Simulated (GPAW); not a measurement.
# NaCoO2 (R-3m) in GPAW: reference runs

How does NaCoO2 come out in PBEsol? The cell is run as given.

Everything below comes from runs of GPAW 26.7.0. Logs are shortened: lines on timing, memory, paths and dates and some standing lists are left out, and cuts for length are marked. The log counts tension as positive stress, the text compression.

## 1. Starting point

Symmetry: R-3m, No. 166, trigonal system. The conventional cell has a = 2.881 Å, b = 2.881 Å, c = 15.440 Å, α = 90.00°, β = 90.00°, γ = 120.00°. Co (site symmetry -3m) is surrounded by 6 O at 1.93 Å. Na (site symmetry -3m) has 6 O at 2.30 Å as nearest neighbours. O (site symmetry 3m) is surrounded by 3 Co at 1.93 Å.

The cell is a database's computed one.

## 2. Single point, PBEsol, collinear spin, ferromagnetic start

File run.py:

```python
from ase import Atoms
from ase.dft.bandgap import bandgap
from ase.io import write
from ase.units import Bohr, GPa
from ase.parallel import parprint
from gpaw import GPAW, PW, setup_paths
from gpaw.elf import elf_from_dft_calculation

setup_paths.insert(0, '.')

atoms = Atoms(['Co', 'Na', 'O', 'O'],
              cell=[[1.4406845822, 0.8317796313, 5.146655142],
                    [-1.4406845822, 0.8317796313, 5.146655142],
                    [0.0, -1.6635592627, 5.146655142]],
              scaled_positions=[[0.5, 0.5, 0.5],
                                [0.0, 0.0, 0.0],
                                [0.76940706, 0.76940706, 0.76940706],
                                [0.23059294, 0.23059294, 0.23059294]],
              pbc=True)
atoms.set_initial_magnetic_moments([2.0, 0.0, 0.0, 0.0])

calc = GPAW(mode=PW(800),
            xc='PBEsol',
            kpts={'size': (11, 11, 11), 'gamma': True},
            occupations={'name': 'fermi-dirac', 'width': 0.05},
            nbands=27,
            convergence={'density': 1e-05, 'energy': 1e-05},
            maxiter=150,
            txt='gpaw.txt')
atoms.calc = calc
energy = atoms.get_potential_energy()
forces = atoms.get_forces()
stress = atoms.get_stress()
calc.write('gs.gpw')
write('result.traj', atoms)
parprint(f'Energy: {energy:.6f} eV')
parprint('Forces (eV/A):')
parprint(forces.round(4))
parprint('Stress (GPa):', (stress / GPa).round(3))
parprint('Moments:', calc.get_magnetic_moments().round(3))
parprint('Fermi level:', round(calc.get_fermi_level(), 4), 'eV')
parprint(f'Gap: {bandgap(calc)[0]:.4f} eV, direct: {bandgap(calc, direct=True)[0]:.4f} eV')

# fields on the real-space grid
write('density.cube', atoms, data=calc.get_pseudo_density() * Bohr**3)
write('potential.cube', atoms, data=calc.get_electrostatic_potential())
write('spin.cube', atoms, data=(calc.get_pseudo_density(spin=0) - calc.get_pseudo_density(spin=1)) * Bohr**3)
write('elf.cube', atoms, data=elf_from_dft_calculation(calc).data)
```

Potentials or basis: PAW data sets generated in the run's folder for this functional, pw.

Launch:

```sh
gpaw-setup -f PBEsol Co Na O
OMP_NUM_THREADS=1 mpirun -n 4 gpaw python run.py
```

gpaw.txt:

```text
__  _  _
 | _ |_)|_||  |
 |__||  | ||/\| - 26.7.0

Input parameters:
  mode=PW(ecut=800.0),
  convergence={'density': 1e-05, 'energy': 1e-05},
  kpts=MonkhorstPack(size=(11, 11, 11), gamma=True),
  maxiter=150,
  nbands=27,
  occupations=Occupations(name='fermi-dirac', width=0.05),
  xc=XC(name='PBEsol')

Diagonalizing LCAO Hamiltonian
Converting LCAO to pw mode

       O

       Co

       O

       Na

Atoms  # Å, Bohr magnetons
|   | symbol |         x |         y |         z |    initial magnetic moments |
|---|--------|-----------|-----------|-----------|-----------------------------|
| 0 |     Co |  0.000000 | -0.000000 |  7.719983 | ( 0.0000,  0.0000,  2.0000) |
| 1 |     Na |  0.000000 |  0.000000 |  0.000000 | ( 0.0000,  0.0000,  0.0000) |
| 2 |      O | -0.000000 | -0.000000 | 11.879618 | ( 0.0000,  0.0000,  0.0000) |
| 3 |      O | -0.000000 | -0.000000 |  3.560347 | ( 0.0000,  0.0000,  0.0000) |

Unit cell  # Å
| periodic |         x |         y |        z |  lengths |    angles |
|----------|-----------|-----------|----------|----------|-----------|
|      yes |  1.440685 |  0.831780 | 5.146655 | 5.408834 | 30.895284 |
|      yes | -1.440685 |  0.831780 | 5.146655 | 5.408834 | 30.895284 |
|      yes |  0.000000 | -1.663559 | 5.146655 | 5.408834 | 30.895284 |

Number of symmetries: 12
Symmetry operations  # r_c * U_cc + t_c -> r_c
|    | kind |            matrix            |
|----|------|------------------------------|
|  0 |  E   |  1, 0, 0,  0, 1, 0,  0, 0, 1 |
|  1 |  σ   |  1, 0, 0,  0, 0, 1,  0, 1, 0 |
|  2 |  σ   |  0, 1, 0,  1, 0, 0,  0, 0, 1 |
|  3 |  C3  |  0, 1, 0,  0, 0, 1,  1, 0, 0 |
|  4 |  C3  |  0, 0, 1,  1, 0, 0,  0, 1, 0 |
|  5 |  σ   |  0, 0, 1,  0, 1, 0,  1, 0, 0 |
|  6 |  C2  |  0, 0,-1,  0,-1, 0, -1, 0, 0 |
|  7 |  S6  |  0, 0,-1, -1, 0, 0,  0,-1, 0 |
|  8 |  S6  |  0,-1, 0,  0, 0,-1, -1, 0, 0 |
|  9 |  C2  |  0,-1, 0, -1, 0, 0,  0, 0,-1 |
| 10 |  C2  | -1, 0, 0,  0, 0,-1,  0,-1, 0 |
| 11 |  i   | -1, 0, 0,  0,-1, 0,  0, 0,-1 |

BZ-sampling:
  Number of BZ points: 1331
  Number of IBZ points: 146

  Monkhorst-Pack size: [11, 11, 11]
  Monkhorst-Pack shift: [0, 0, 0]

K-points  # in reciprocal-cell coordinates
|     |                                coordinates |     weight |
|-----|--------------------------------------------|------------|
|   0 | (  0.00000000,   0.00000000,   0.00000000) | 0.00075131 |
|   1 | (  0.09090909,   0.00000000,  -0.09090909) | 0.00450789 |
|   2 | (  0.09090909,   0.00000000,   0.00000000) | 0.00450789 |
|   3 | (  0.09090909,   0.09090909,  -0.09090909) | 0.00450789 |
|   4 | (  0.09090909,   0.09090909,   0.00000000) | 0.00450789 |
|   5 | (  0.09090909,   0.09090909,   0.09090909) | 0.00150263 |
|   6 | (  0.18181818,  -0.09090909,  -0.09090909) | 0.00450789 |
|   7 | (  0.18181818,   0.00000000,  -0.18181818) | 0.00450789 |
|   8 | (  0.18181818,   0.00000000,  -0.09090909) | 0.00901578 |
|   9 | (  0.18181818,   0.00000000,   0.00000000) | 0.00450789 |
| ... |                                            |            |
| 145 | (  0.45454545,   0.45454545,   0.45454545) | 0.00150263 |

Plane wave coefficients: 1940
Cutoff: 800.0 eV

Spin-components: 2 (collinear spins)
Bands:           27
Projectors:      21
Spin-degeneracy: 1
Datatype:        complex128

Parallelization:
  kpt:    4
  domain: 1
  band:   1

Density:
  Valence electrons: 28.0
  Components: 2
  Grid points: [36 36 36]
  Charge: 0.0  # |e|

Potential:
  Grid points: [36 36 36]

species:
  Co:
    name:    Cobalt
    Z:       27.0
    valence: 9
    core:    18
    charge:  0.0  # [|e|]
    compensation charges:
      type: gauss
      rc: 0.32  # [Å]
      lmax: 2
    cutoffs:
      filter: 1.87  # [Å]
      core: 2.55  # [Å]
    projectors
    | kind |    occ | energy [eV] | rcut [Å] |
    |------|--------|-------------|----------|
    |   4s |  2.000 |      -5.488 |    1.005 |
    |   4p |  0.000 |      -1.248 |    1.058 |
    |   3d |  7.000 |      -8.230 |    1.005 |
    |    s |        |      21.723 |    1.005 |
    |    p |        |      25.963 |    1.058 |
    |    d |        |      18.981 |    1.005 |

    Using partial waves for Co as LCAO basis

  Na:
    name:    Sodium
    Z:       11.0
    valence: 7
    core:    4
    charge:  0.0  # [|e|]
    compensation charges:
      type: gauss
      rc: 0.37  # [Å]
      lmax: 2
    cutoffs:
      filter: 2.17  # [Å]
      core: 2.59  # [Å]
    projectors
    | kind |    occ | energy [eV] | rcut [Å] |
    |------|--------|-------------|----------|
    |   3s |  1.000 |      -2.705 |    1.201 |
    |   2p |  6.000 |     -28.654 |    1.217 |
    |   3p |  0.000 |      -0.730 |    1.217 |
    |    s |        |      24.506 |    1.201 |
    |    d |        |       0.000 |    1.238 |

    Using partial waves for Na as LCAO basis

  O:
    name:    Oxygen
    Z:       8.0
    valence: 6
    core:    2
    charge:  0.0  # [|e|]
    compensation charges:
      type: gauss
      rc: 0.21  # [Å]
      lmax: 2
    cutoffs:
      filter: 1.17  # [Å]
      core: 0.83  # [Å]
    projectors
    | kind |    occ | energy [eV] | rcut [Å] |
    |------|--------|-------------|----------|
    |   2s |  2.000 |     -23.808 |    0.688 |
    |   2p |  4.000 |      -8.972 |    0.598 |
    |    s |        |       3.404 |    0.688 |
    |    p |        |      18.239 |    0.598 |
    |    d |        |       0.000 |    0.619 |

    Using partial waves for O as LCAO basis

Reference energy: -46344.776885  # eV

eigensolver:
  PPCG
  Converge bands: occupied
  niter=2

density mixing:
  MSR1-Mixer
  Pratt-step length: 0.05
  Maximum mixing coefficient: 0.75
  Old densities: 10
  SVD Regularization: 0.005
  Good broyden scale: 1.0
  Trust region scale: 1.0
  Backstep threshold: 4.0
  History deletion threshold: 6.0
  Fourier metric: weight=20.0, sigma=0.015

occupation numbers:
  Fermi-Dirac:
    width: 0.0500  # eV

poisson solver:
  ecut: 6400.0  # eV

xc functional:
  name: PBEsol with 2 nearest neighbor stencil

convergence criteria:
- Maximum integral of absolute [dens]ity change: 1e-05 electrons / valence electron
- Maximum [total energy] change in last 3 cyles: 1e-05 eV / valence electron
- Maximum integral of absolute [eigenst]ate change: 4e-08 eV^2 / valence electron
maximum number of iterations: 150

SCF iterations
|iter     | |      energy | eigst |  dens |  magmom |
|---------|-|-------------|-------|-------|---------|
|iter:   1| |  -27.513725 | +0.12 |       |  +2.0044|
|iter:   2| |  -26.898625 | -2.13 | -0.91 |  +1.9742|
|iter:   3| |  -26.475698 | -1.60 | -0.93 |  +0.9246|
|iter:   4| |  -26.681217 | -2.12 | -1.24 |  +0.1909|
|iter:   5| |  -26.609128 | -2.54 | -1.56 |  +0.2042|
|iter:   6| |  -26.622768 | -3.50 | -1.80 |  +0.0005|
|iter:   7| |  -26.625341 | -4.69 | -2.29 |  -0.0245|
|iter:   8| |  -26.626122 | -4.99 | -2.56 |  -0.0015|
|iter:   9| |  -26.626157 | -6.12 | -3.31 |  -0.0004|
|iter:  10| |  -26.626160c| -6.84 | -3.74 |  +0.0001|
|iter:  11| |  -26.626161c| -7.89c| -4.22 |  +0.0002|
|iter:  12| |  -26.626161c| -8.79c| -4.95 |  +0.0000|
|iter:  13| |  -26.626161c| -9.48c| -5.53c|  +0.0000|

Converged in 13 steps
Energy contributions relative to reference atoms: (reference = -46344.776885)

Energy contributions:
  Kinetic:          29.260676
  Coulomb:         -26.752957
  Zero:              0.400925
  External:          0.000000
  Xc:              -29.534799
  Entropy:          -0.000012
  Spinorbit:         0.000000
  ----------------------------
  Free energy:     -26.626167
  Extrapolated:    -26.626161

dipole moment: (0.000000, 0.000000, -14.406822)  # |e|*Ang

Total magnetic moment: (0.000000, 0.000000, 0.000006)

Local magnetic moments
|        x |        y |         z |
|----------|----------|-----------|
| 0.000000 | 0.000000 | -0.000003 |  # Co   0
| 0.000000 | 0.000000 |  0.000001 |  # Na   1
| 0.000000 | 0.000000 |  0.000000 |  # O    2
| 0.000000 | 0.000000 |  0.000000 |  # O    3

Fermi level: 7.032
Eigenvalues  # (at kpt = [0.000, 0.000, 0.000])
| band index |      eig [eV] | occ [0-1] |      eig [eV] | occ [0-1] |
|------------|---------------|-----------|---------------|-----------|
|          0 |       -16.571 |     1.000 |       -16.571 |     1.000 |
|        ... |               |           |               |           |
|          6 |         1.180 |     1.000 |         1.180 |     1.000 |
|          7 |         1.180 |     1.000 |         1.180 |     1.000 |
|          8 |         4.034 |     1.000 |         4.034 |     1.000 |
|          9 |         4.303 |     1.000 |         4.303 |     1.000 |
|         10 |         4.303 |     1.000 |         4.303 |     1.000 |
|         11 |         5.356 |     1.000 |         5.356 |     1.000 |
[... 8 lines left out ...]
|         20 |        23.770 |     0.000 |        23.770 |     0.000 |
|         21 |        23.949 |     0.000 |        23.950 |     0.000 |
|        ... |               |           |               |           |
|         26 |        29.204 |     0.000 |        29.204 |     0.000 |

Gap: 0.859 eV
Transition (v -> c):
  (s=1, k=85, n=13, [0.45, -0.36, -0.36]) -> (s=1, k=87, n=14, [0.45, -0.27, -0.27])
Direct/indirect transitions are different
Direct gap: 0.938 eV
Transition at: (s=1, k=87, n=13, [0.45, -0.27, -0.27])

Forces  # eV/Ang
|        x |        y |        z |
|----------|----------|----------|
| -0.00000 |  0.00000 |  0.00000 |  # Co   0
|  0.00000 |  0.00000 |  0.00000 |  # Na   1
|  0.00000 | -0.00000 |  0.35185 |  # O    2
| -0.00000 |  0.00000 | -0.35185 |  # O    3

Stress tensor  # eV/Ang^3
|         x |         y |         z |
|-----------|-----------|-----------|
| -0.007882 | -0.000000 | -0.000000 |
| -0.000000 | -0.007882 | -0.000000 |
| -0.000000 | -0.000000 |  0.005159 |

# Writing to gs.gpw (mode='')
```

Run time: 4.3 min. Hardware: 4 MPI ranks of Arm Neoverse V1, shared host; peak memory 0.38 GiB.

Results:

- Free energy: -26.6262 eV
- Pressure: 0.6 GPa
- Largest force: 0.352 eV/Å
- Band gap on the k mesh: 0.86 eV, indirect (least direct gap 0.94 eV)
- Net moment: 0.00 μB per cell

Forces on the atoms (eV/Å):
```
Co   0.000  0.000  0.000
Na   0.000  0.000  0.000
O    0.000  0.000  0.352
O    0.000  0.000 -0.352
```

Stress tensor (GPa, compression positive):
```
 1.26  0.00  0.00
 0.00  1.26  0.00
 0.00  0.00 -0.83
```

Levels at points of the mesh, in eV from the valence-band top:
Spin up:
| k point | band 11 | band 12 | band 13 | band 14 | band 15 | band 16 | band 17 | band 18 |
| --- | --- | --- | --- | --- | --- | --- | --- | --- |
| (0.00, 0.00, 0.00) | -2.26 | -1.21 | -1.21 | -0.24 | 1.94 | 1.94 | 3.80 | 7.87 |
Spin down:
```tsv
k point	band 12	band 13	band 14	band 15	band 16	band 17
(0.00, 0.00, 0.00)	-1.21	-1.21	-0.24	1.94	1.94	3.80
```

Caveat: the starting moments collapsed, and a magnetic state may lie lower; an odd mesh through Γ misses points on the zone boundary, where band edges often lie; the program warned that so skewed a cell can give wrong results.
